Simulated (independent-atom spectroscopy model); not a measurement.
Simulated without chemical shifts from Dirac-Slater cross sections, dipole angular factors and TPP-2M paths; analyser transmission is flat. The TPP-2M gap parameter is set to 0, which shortens the paths if the solid is an insulator. At this photon energy non-dipole terms are ignored and TPP-2M is extrapolated. Listed are full shells bound by more than 14 eV, with kinetic energy above 150 eV and area above 1 % of the strongest (a doublet is listed only if both partners pass the cuts on binding and kinetic energy, and then whole if its stronger partner passes 1 %); Auger lines and the 2s levels of N, O and F are left out, and shallow levels are bands in real solids. Conditions: photon energy 5414.7 eV, 90° between source and analyser; density 4.748 g/cm³.

Q: Every element of the compound shows at least one peak. Which elements are present, and in what ratio?

```
binding energy (eV)  relative intensity
               23.9                 1.8
               24.9                 1.3
               83.6                11.0
               88.6                 3.0
              137.1                 5.3
              484.9                13.1
              493.2                 9.4
              532.0                19.1
              714.6                36.2
              756.5                19.8
              884.7                22.4
             1303.0                42.1
             3929.0               100.0
             4156.0                48.5
             4465.0                29.2
```

In this model the signal per atom, relative to the largest, is 1.00 for the peak at 3929.0, 0.211 for the peak at 1303.0, 0.0477 for the peak at 532.0.

A: Mg₂SnO₄. Assignments: 23.9 Sn 4d5/2, 24.9 Sn 4d3/2, 83.6 Sn 4p, 88.6 Mg 2s, 137.1 Sn 4s, 484.9 Sn 3d5/2, 493.2 Sn 3d3/2, 532.0 O 1s, 714.6 Sn 3p3/2, 756.5 Sn 3p1/2, 884.7 Sn 3s, 1303.0 Mg 1s, 3929.0 Sn 2p3/2, 4156.0 Sn 2p1/2, 4465.0 Sn 2s. Intensity over signal per atom gives Sn 100.0/1.00 ≈ 100, Mg 42.1/0.211 ≈ 200, O 19.1/0.0477 ≈ 400, in the ratio 1 : 2 : 4.
